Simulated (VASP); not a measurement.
The system is TiOs.

```xyz
2
Lattice="3.0800 0.0000 0.0000 0.0000 3.0800 0.0000 0.0000 0.0000 3.0800" Properties=species:S:1:pos:R:3 pbc="T T T"
Ti    1.5400    1.5400    1.5400
Os    0.0000    0.0000    0.0000
```

```yaml
Program: VASP 6.6.1
Task: relaxation of cell and atoms
Functional: PBEsol
Potentials_or_basis: VASP PAW PBE potentials, release 64 (Ti_sv, Os)
Cutoff: 600 eV
k_mesh: 14 × 14 × 14
Occupations: gaussian, width 0.1 eV
Spin: no spin polarisation
```

At the start: pressure -4.6 GPa; volume 14.61 Å³/atom.

How do energy, volume and symmetry change on relaxing?

Over 4 steps the energy falls by 3.7 meV/atom and the volume is 14.35 Å³/atom (-1.7 %); space group Pm-3m (No. 221, to 0.05 Å).

Step by step:
```tsv
step	energy change (eV)	largest force (eV/Å)	pressure (GPa)	volume (Å³)
1	0.0000	0.0000	-4.63	29.22
2	0.0417	0.0000	13.14	27.47
3	-0.0073	0.0000	-0.07	28.72
4	-0.0073	0.0000	-0.01	28.71
```

Final structure:
```
CELL_PARAMETERS angstrom
3.06198 0.00000 0.00000
0.00000 3.06198 0.00000
0.00000 0.00000 3.06198
ATOMIC_POSITIONS crystal
Ti 0.50000 0.50000 0.50000
Os 0.00000 0.00000 0.00000
```

Caveat: the PAW data sets were made with another functional, which shifts forces and pressure a little.

Cost: the PBEsol cell relaxation behind this (2 atoms in its input) took 6.2 min on one MPI rank of Intel Xeon Platinum 8375C (Ice Lake). Command: `mpirun -np 1 vasp_std > vasp.out`. The host was shared, so the time is rough.
